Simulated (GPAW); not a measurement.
Runs of GPAW 26.7.0 on SrFeO3. It takes space group Pm-3m (No. 221, cubic). The conventional cell has a = 3.829 Å, b = 3.829 Å, c = 3.829 Å, α = 90.00°, β = 90.00°, γ = 90.00°. Sr (site symmetry m-3m) has 12 O at 2.71 Å as nearest neighbours. Fe (site symmetry m-3m) is surrounded by 6 O at 1.91 Å. O (site symmetry 4/mmm) is surrounded by 2 Fe at 1.91 Å. The cell is a database's computed one.

```tsv
level	U	gap on the mesh (eV)	pressure (GPa)	moment (μB)
PBEsol	-	none	-4.7	(a)
PBEsol+U	Fe d U = 2 eV	none	0.4	3.84
PBEsol+U	Fe d U = 8 eV	none	(b)	4.42
PBEsol+U	Fe d U = 5 eV	none	5.7	4.14
PBEsol+U	Fe d U = 4 eV	none	4.0	(c)
```

Alike in all rows: task single point; potentials or basis PAW data sets generated in the run's folder for this functional, pw; spin collinear, ferromagnetic start; cell as given; k mesh 5 × 5 × 5; cutoff (eV) 800; smearing fermi-dirac 0.05 eV.

Task: Estimate the missing entries.

Result: (a) 3.10; (b) 10.2; (c) 4.03.

Caveats: a cell with one magnetic atom can't hold antiferromagnetic order, which such compounds often take; semilocal functionals often make such compounds metallic where correlation or magnetic order opens a gap, which also shifts bond lengths (some runs).

A k mesh can miss the band edges, and the runs leave out spin-orbit coupling on Sr.

A gap of «none» marks a metal or a gap under the smearing width.

Runs at the PBE level aren't shown here.

Wall-clock times with 5 atoms in the input: PBEsol single point, 39 s; PBEsol+U single point (4 runs), 38 to 42 s each. They ran on one thread of Arm Neoverse V2. Each time covers all that its run computed. The hosts were shared, so the times are rough.
